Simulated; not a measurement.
**CrB2: a hydrostatic pressure series**

One table from this session's results is given with a row withheld; the runs are named, their logs left out.

Program: an electronic-structure code. Level of theory: DFT PBEsol, scalar-relativistic, plane waves, PAW. These are calculated values, not measurements.

2 further runs of the same task are left out: 2 set aside as unsound or not needed.

### The system as given

The structure is hexagonal, space group P6/mmm (No. 191). The conventional cell has a = 2.959 Å, b = 2.959 Å, c = 2.916 Å, α = 90.00°, β = 90.00°, γ = 120.00°. Cr (site symmetry 6/mmm) has 12 B at 2.25 Å in its first shell of neighbours. B (site symmetry -6m2) has 3 B at 1.71 Å and 6 Cr at 2.25 Å in its first shell of neighbours.

Coordinates:

```cif
data_structure
_symmetry_space_group_name_H-M 'P 1'
_symmetry_Int_Tables_number 1
_cell_length_a 2.9589
_cell_length_b 2.9589
_cell_length_c 2.9159
_cell_angle_alpha 90.000
_cell_angle_beta 90.000
_cell_angle_gamma 120.000
_cell_volume 22.11
loop_
_atom_site_label
_atom_site_type_symbol
_atom_site_fract_x
_atom_site_fract_y
_atom_site_fract_z
_atom_site_occupancy
Cr1 Cr 0.00000 0.00000 0.00000 1
B1 B 0.33333 0.66667 0.50000 1
B2 B 0.66667 0.33333 0.50000 1
```

It is the result of an earlier relaxation at this level (volume 7.37 Å³/atom; gap on the mesh: none (metal), site moments up to 0.5 μB).

The first run:

input.yaml

```yaml
crystal:
  lattice:
    - [2.9868884392, 0.0, 0.0]
    - [-1.4934442196, 2.5867212666, 0.0]
    - [0.0, 0.0, 2.9434592474]
  atoms:
    - { symbol: Cr, position: [0.0, 0.0, 0.0], spin: 0.55 }
    - { symbol: B, position: [0.3333333333, 0.6666666667, 0.5] }
    - { symbol: B, position: [0.6666666667, 0.3333333333, 0.5] }
basis:
  ecutwfc: 420
kpoints:
  mp_grid: { grid: [18, 18, 14] }
hamiltonian:
  xc: pbesol
scf:
  occupations: { method: gaussian, width: 0.1 }
output:
  forces: true
  stress: true
  eigenvalues: true
  populations: true
magnetization:
  spin_polarized: true
relax:
  adjacent_minimum: "off"
  f_tol: 0.008
  max_steps: 50
  cell: { stress_tol: 0.08, p_target: -3.0 }
```

Command:

```sh
$ dft run input.yaml --threads 1 --pin off --max-ram 2560MiB --backend cpu --events-out ev --progress --plain --runs-dir out
```

Steps of the session up to this table: Target pressure -3 GPa; Target pressure 3 GPa; 8 GPa; Relaxing at 15 GPa; Relaxing at 30 GPa; 60 GPa.

One table of the session follows, with a row left open; its other results are not shown here.

Lengths are those of the vectors of the cell that was run:

```
P (GPa)  V (Å³/atom)  a (Å)  b (Å)  c (Å)  ΔH (eV/atom)
     -3         7.49  2.956  2.956  2.969        -0.139
      0         7.37  2.959  2.959  2.916         0.000
      3         7.28  2.958  2.958  2.881         0.137
      8         7.15  2.949  2.949  2.848         0.362
     15            ?      ?      ?      ?             ?
     30         6.74  2.909  2.909  2.758         1.313
     60         6.32  2.860  2.860  2.678         2.534
```

Estimate the missing values for P (GPa) = 15.

Worked estimate for «V (Å³/atom)». A straight line through the neighbours (8, 7.15) and (30, 6.74) gives 7.15 + (6.74 − 7.15) × (15 − 8) / (30 − 8) = 7.02; a parabola fitted to 4 rows on both sides gives 7.01.

**Answer.** V (Å³/atom): 7.00; a (Å): 2.937; b (Å): 2.937; c (Å): 2.811; ΔH (eV/atom): 0.671. In «V (Å³/atom)» the line misses by +0.02 and the parabola by +0.01.

ΔH is E + PV over the energy at zero pressure; a, b and c are the vectors of the computed cell. 

Caveats from the session: Warnings in the runs' records: seeded moment not kept.

Time and hardware: 7 timed runs behind this (inputs of 3 atoms) took 72 s to 3.2 min of wall time each (median 82 s), on one thread of Arm Neoverse V2 or Intel Xeon at 2.5 GHz (Skylake/Cascade Lake). For example: PBEsol cell relaxation, 3.2 min. The hosts were shared, and the program was a development build.
